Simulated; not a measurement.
# GaAs (P6_3mc): equation of state

Aim: energy against volume of GaAs in PBEsol, for its equilibrium volume and stiffness.

Everything below comes from runs of the program. Logs are shortened: lines on timing, memory, paths and dates and some standing lists are left out, and cuts for length are marked.

## 1. The structure

Symmetry: P6_3mc, No. 186, hexagonal system. The conventional cell has a = 3.994 Å, b = 3.994 Å, c = 6.586 Å, α = 90.00°, β = 90.00°, γ = 120.00°. Around As (site symmetry 3m) lie 4 Ga at 2.45 to 2.46 Å. Around Ga (site symmetry 3m) lie 4 As at 2.45 to 2.46 Å.

Measurements of this composition are mostly on another form, of space group No. 216.

## 2. Single point, PBEsol, 21.38 Å³/atom (volume scaled by 0.94)

Contents of input.yaml:

```yaml
crystal:
  lattice:
    - [3.9120657221, 0.0, 0.0]
    - [-1.956032861, 3.3879482966, 0.0]
    - [0.0, 0.0, 6.451661073]
  atoms:
    - { symbol: As, position: [0.6666666667, 0.3333333333, 0.8740159] }
    - { symbol: As, position: [0.3333333333, 0.6666666667, 0.3740159] }
    - { symbol: Ga, position: [0.6666666667, 0.3333333333, 0.4999841] }
    - { symbol: Ga, position: [0.3333333333, 0.6666666667, 0.9999841] }
hamiltonian:
  xc: pbesol
  pseudopotentials: { kind: paw }
kpoints:
  mp_grid: { grid: [8, 8, 4] }
scf:
  occupations: { method: fermi_dirac, width: 0.05 }
output:
  forces: true
  stress: true
  eigenvalues: true
```

Potentials or basis: built-in PAW.

The run is started by

```sh
$ dft run input.yaml --threads 2 --pin off --max-ram 5632MiB --backend cpu --events-out ev --progress --plain --runs-dir out
```

The program printed:

```text
Warning: RAYON_NUM_THREADS=2 ignored (pool sized by the plan → 2); use --threads N
Engine: dft, x86_64-unknown-linux-gnu
Pseudopotentials: kind: paw
Pseudopotential: As, paw, valence charge 15, recommended cutoff 420 eV (normal), As.paw
Pseudopotential: Ga, paw, valence charge 13, recommended cutoff 420 eV (normal), Ga.paw
Functional definition: PBEsol
  exchange = pbesol_x
  correlation = pbesol_c
Crystal: 4 atoms, lattice volume = 85.510 Å³
Basis set: ecut = 420 eV, 1689 PW (Γ), exchange–correlation on 54×54×90 points (8 copies of the dense FFT grid, shifted against one another)
Bands: 34, of which v1, the nominal top of the filled ones, is band 28 counted from 1 (27 counted from 0)
Symmetry: 12 space group operations
Space group: P63mc (ITA 186), of the structure as read, at distance tolerance 4.4e-5 Å
k-points: 30 of 256 (time reversal used)
Non-local potential: As, projectors of the file, l = 0: 2, l = 1: 2, l = 2: 3, l = 3: 1
Non-local potential: Ga, projectors of the file, l = 0: 2, l = 1: 2, l = 2: 3, l = 3: 1
PAW form: soft (Blöchl's): semilocal exchange-correlation on the pseudo side does not see the compensation charge
PAW frozen core: As, regenerated for the run's functional, and the local potential with it (the file was generated under x = pbe(κ = 0.804, μ = 0.2195149727645171), c = pbe(β = 0.06672455060314922))
PAW frozen core: Ga, regenerated for the run's functional, and the local potential with it (the file was generated under x = pbe(κ = 0.804, μ = 0.2195149727645171), c = pbe(β = 0.06672455060314922))
PAW one-centre angular grid: As, 590 points (default); XC on 64 Gauss nodes
PAW one-centre angular grid: Ga, 590 points (default); XC on 64 Gauss nodes
Initial density: superposition of atomic densities (neutral atoms: chi_scale 0, normalization atom), corrected by the library's trained network
Initial wavefunctions: pseudopotential atomic-orbital guess
Functional: x = pbesol(κ = 0.804, μ = 0.12345679012345678), c = pbesol(β = 0.046)
SCF iter   1: F=—  HF=-17113.610761 eV  |F-HF|=—  |Δ(HF+E_count)|=         —  Δρ=2.95e-3  dr2=1.16e-2  ethr=1.77e-3  ⟨swp⟩=6.0  Hψ=3947  notcnv=0
preconditioner: auto → Resta (q_TF=auto, 2.542 Å⁻¹)  ε∞=3.6  [insulator: Δε(μ)=0.750 eV  Ē_g=14.809 eV  σ=0.050 eV  W_gap=1.00  n_scr=22 (ndim 8)  ℏωp=24.1 eV  f_vac=0.070  D(μ)=0.00/eV (n_scr^D=0)  ε∞_Penn≈3.6]
SCF iter   2: F=—  HF=-17113.604600 eV  |F-HF|=—  |Δ(HF+E_count)|=   6.16e-3  Δρ=1.57e-3  dr2=2.77e-3  ethr=2.07e-5  ⟨swp⟩=2.7  Hψ=2147  notcnv=0  defer=6
SCF iter   3: F=—  HF=-17113.604204 eV  |F-HF|=—  |Δ(HF+E_count)|=   3.96e-4  Δρ=5.53e-4  dr2=3.38e-4  ethr=4.95e-6  ⟨swp⟩=2.0  Hψ=1527  notcnv=0  defer=6
SCF iter   4: F=—  HF=-17113.604150 eV  |F-HF|=—  |Δ(HF+E_count)|=   5.41e-5  Δρ=2.46e-4  dr2=7.88e-5  ethr=6.04e-7  ⟨swp⟩=2.0  Hψ=1527  notcnv=0  defer=6
SCF iter   5: F=—  HF=-17113.604145 eV  |F-HF|=—  |Δ(HF+E_count)|=   4.65e-6  Δρ=1.13e-4  dr2=1.12e-5  ethr=1.41e-7  ⟨swp⟩=2.0  Hψ=1527  notcnv=0  defer=6
SCF iter   6: F=—  HF=-17113.604154 eV  |F-HF|=—  |Δ(HF+E_count)|=   9.12e-6  Δρ=1.64e-5  dr2=2.12e-7  ethr=2.00e-8  ⟨swp⟩=2.0  Hψ=1227  notcnv=0  defer=6
SCF iter   7: F=-17113.604155 eV  HF=-17113.604155 eV  |F-HF|=1.60e-8  |Δ(HF+E_count)|=   4.44e-7  Δρ=4.23e-6  dr2=1.80e-8  ethr=1.79e-10  ⟨swp⟩=7.4  Hψ=4384  notcnv=0
SCF 1 converged in 7 iterations: F = -17113.604155 eV  dr2 = 1.80e-8
SCF converged after 7 iterations
Free energy (F): -17113.604155 eV
Harris-Foulkes:  -17113.604155 eV  (|F-HF|=1.60e-8)
Internal energy: -17113.604150 eV  (E = F + TS)
E sigma→0 (E₀):  -17113.604152 eV
Entropy (-TS):   -0.000005 eV (-0.001 meV/atom)
Fermi energy:    9.329892 eV
--- Per-component energies (eV) ---
  E_band       = -595.889608
  E_kinetic    = 442.093561
  E_local      = -7690.558804  (includes V_loc(G=0)·N_el)
  E_nonlocal   = -484.583591
  E_hartree    = 3887.330453
  E_xc         = -296.242280
  E_vxc        = -277.175213  (∫ρ·V_xc dr)
  E_paw        = -7485.078566  (= ΣΔE_a)
  E_vpaw       = -360.321196  (= ΣTr[D̂ρ^β])
  E_aug_tail   = -0.000211  (compensation charges beyond the density's cutoff)
  E_ewald      = -5490.223525
  E_core_change = 3.658813  (= ΣΔE_core)
  E_smearing   = -0.000005  (= −TS)
  E_closure    = -0.000000  (closes the sum)
  Σ components = -17113.604155   (vs F -17113.604155, Δ=0.00e0)
--- Forces (eV/Å), atoms counted from 1 ---
  atom   1  As    -0.00000000    -0.00000000    -0.02956468
  atom   2  As     0.00000000     0.00000000    -0.02956468
  atom   3  Ga    -0.00000000    -0.00000000     0.02956769
  atom   4  Ga     0.00000000     0.00000000     0.02956769
  max |Σ_I F_I| component: 6.02e-6 eV/Å
--- Stress (GPa, compression-positive) ---
        4.566258       0.000000       0.000000
        0.000000       4.566258      -0.000000
        0.000000      -0.000000       4.444150
  P = ⅓ Tr σ = 4.5256 GPa (45.256 kbar)
--- Band table (eV; the first three rows and the last of 30) ---
  k-point 0: bands = ["-26.4171", "-26.4168", "-26.4137", "-26.4137", "-26.4131", "-26.4131", "-26.4025", "-26.4025", "-26.4017", "-26.4017", "-6.1806", "-6.0780", "-6.0741", "-6.0741", "-6.0586", "-6.0586", "-5.9919", "-5.9919", "-5.9768", "-5.9768", "-4.3535", "-2.4199", "1.8241", "7.5671", "7.5671", "8.7278", "8.9286", "8.9286", "9.7037", "9.7940", "12.3641", "12.3641", "12.7669", "14.3859"]
  k-point 1: bands = ["-26.4170", "-26.4168", "-26.4136", "-26.4136", "-26.4132", "-26.4132", "-26.4024", "-26.4024", "-26.4018", "-26.4018", "-6.1674", "-6.0955", "-6.0724", "-6.0724", "-6.0614", "-6.0614", "-5.9893", "-5.9893", "-5.9786", "-5.9786", "-4.1568", "-2.8576", "2.6393", "6.7742", "7.7244", "7.7244", "8.6684", "8.6684", "9.9078", "10.9691", "12.6083", "12.6083", "12.9481", "13.9692"]
  k-point 2: bands = ["-26.4169", "-26.4169", "-26.4134", "-26.4134", "-26.4134", "-26.4134", "-26.4021", "-26.4021", "-26.4021", "-26.4021", "-6.1336", "-6.1336", "-6.0673", "-6.0673", "-6.0673", "-6.0673", "-5.9835", "-5.9835", "-5.9835", "-5.9835", "-3.6059", "-3.6059", "4.4917", "4.4917", "8.1491", "8.1491", "8.1491", "8.1491", "10.4833", "10.4833", "13.2164", "13.2164", "13.2164", "13.2164"]
  k-point 29: bands = ["-26.4161", "-26.4161", "-26.4133", "-26.4133", "-26.4129", "-26.4129", "-26.4019", "-26.4019", "-26.4015", "-26.4015", "-6.1946", "-6.1946", "-6.0405", "-6.0405", "-6.0390", "-6.0390", "-5.9916", "-5.9916", "-5.9842", "-5.9842", "-1.8025", "-1.8025", "1.8908", "1.8908", "4.8909", "4.8909", "6.9811", "6.9811", "10.9657", "10.9657", "13.6327", "13.6327", "14.4811", "14.4811"]
```

Run time: 1.7 s. Hardware: 2 threads of Intel Xeon 6975P-C (Granite Rapids), shared host; peak memory 0.42 GiB.

What came out:

```yaml
Free_energy: -17113.6042 eV
Pressure: 4.5 GPa
Largest_force: 0.030 eV/Å
Band_gap_on_the_k_mesh: 0.78 eV, direct
```

Caveat: the PAW data sets come from PBE, with cores solved anew for the run's functional, which leaves a small shift of forces and pressure.

## 3. Single point, PBEsol, 21.83 Å³/atom (volume scaled by 0.96)

input.yaml, as its differences from that of step 2:

```diff
@@ -2,5 +2,5 @@
   lattice:
-    - [3.9120657221, 0.0, 0.0]
-    - [-1.956032861, 3.3879482966, 0.0]
-    - [0.0, 0.0, 6.451661073]
+    - [3.9396163884, 0.0, 0.0]
+    - [-1.9698081942, 3.4118078735, 0.0]
+    - [0.0, 0.0, 6.4970968029]
   atoms:
@@ -21 +21,5 @@
   eigenvalues: true
+  write_density: true
+  write_potential: true
+  elf: true
+  volumetric_format: npy
```

Potentials or basis: built-in PAW.

The run is started by

```sh
$ dft run input.yaml --threads 2 --pin off --max-ram 5632MiB --backend cpu --events-out ev --progress --plain --runs-dir out
```

It took 2.3 s on 2 threads of Intel Xeon 6975P-C (Granite Rapids), shared host; peak memory 0.44 GiB.

It converged, with:

| Property | Result |
| --- | --- |
| Free energy | -17113.6451 eV |
| Pressure | 2.7 GPa |
| Largest force | 0.021 eV/Å |
| Band gap on the k mesh | 0.70 eV, direct |

Caveat: the PAW data sets come from PBE, with cores solved anew for the run's functional, which leaves a small shift of forces and pressure.

## 4. Single point, PBEsol, 22.29 Å³/atom (volume scaled by 0.98)

input.yaml, as its differences from that of step 3:

```diff
@@ -2,5 +2,5 @@
   lattice:
-    - [3.9396163884, 0.0, 0.0]
-    - [-1.9698081942, 3.4118078735, 0.0]
-    - [0.0, 0.0, 6.4970968029]
+    - [3.9667870152, 0.0, 0.0]
+    - [-1.9833935076, 3.4353383265, 0.0]
+    - [0.0, 0.0, 6.541905783]
   atoms:
@@ -21,5 +21 @@
   eigenvalues: true
-  write_density: true
-  write_potential: true
-  elf: true
-  volumetric_format: npy
```

The run is started by

```sh
$ dft run input.yaml --threads 2 --pin off --max-ram 5632MiB --backend cpu --events-out ev --progress --plain --runs-dir out
```

Run time: 2.6 s. Hardware: 2 threads of Intel Xeon 6975P-C (Granite Rapids), shared host; peak memory 0.43 GiB.

Results (log left out):

| Item | Value |
| --- | --- |
| Free energy | -17113.6668 eV |
| Pressure | 1.1 GPa |
| Largest force | 0.014 eV/Å |
| Band gap on the k mesh | 0.55 eV, direct |

Caveat: the PAW data sets come from PBE, with cores solved anew for the run's functional, which leaves a small shift of forces and pressure.

## 5. Single point, PBEsol, 22.74 Å³/atom

input.yaml, as its differences from that of step 4:

```diff
@@ -2,5 +2,5 @@
   lattice:
-    - [3.9667870152, 0.0, 0.0]
-    - [-1.9833935076, 3.4353383265, 0.0]
-    - [0.0, 0.0, 6.541905783]
+    - [3.9935904432, 0.0, 0.0]
+    - [-1.9967952216, 3.4585507761, 0.0]
+    - [0.0, 0.0, 6.58610919]
   atoms:
```

The run is started by

```sh
$ dft run input.yaml --threads 2 --pin off --max-ram 5632MiB --backend cpu --events-out ev --progress --plain --runs-dir out
```

Wall time 2.6 s (2 threads of Intel Xeon 6975P-C (Granite Rapids), shared host); peak memory 0.42 GiB.

It converged, with:

```
Free energy            : -17113.6711 eV
Pressure               : -0.3 GPa
Largest force          : 0.007 eV/Å
Band gap on the k mesh : 0.40 eV, direct
```

Caveat: the PAW data sets come from PBE, with cores solved anew for the run's functional, which leaves a small shift of forces and pressure.

## 6. Single point, PBEsol, 23.20 Å³/atom (volume scaled by 1.02)

input.yaml, as its differences from that of step 5:

```diff
@@ -2,5 +2,5 @@
   lattice:
-    - [3.9935904432, 0.0, 0.0]
-    - [-1.9967952216, 3.4585507761, 0.0]
-    - [0.0, 0.0, 6.58610919]
+    - [4.0200388328, 0.0, 0.0]
+    - [-2.0100194164, 3.4814557534, 0.0]
+    - [0.0, 0.0, 6.6297270783]
   atoms:
```

Potentials or basis: built-in PAW.

The run is started by

```sh
$ dft run input.yaml --threads 2 --pin off --max-ram 5632MiB --backend cpu --events-out ev --progress --plain --runs-dir out
```

Wall time 1.8 s (2 threads of Intel Xeon 6975P-C (Granite Rapids), shared host); peak memory 0.42 GiB.

The run converged. Its results:

```
Free energy            : -17113.6602 eV
Pressure               : -1.6 GPa
Band gap on the k mesh : 0.25 eV, direct
```

Caveat: the PAW data sets come from PBE, with cores solved anew for the run's functional, which leaves a small shift of forces and pressure.

(Continued in part 2 of 2.)
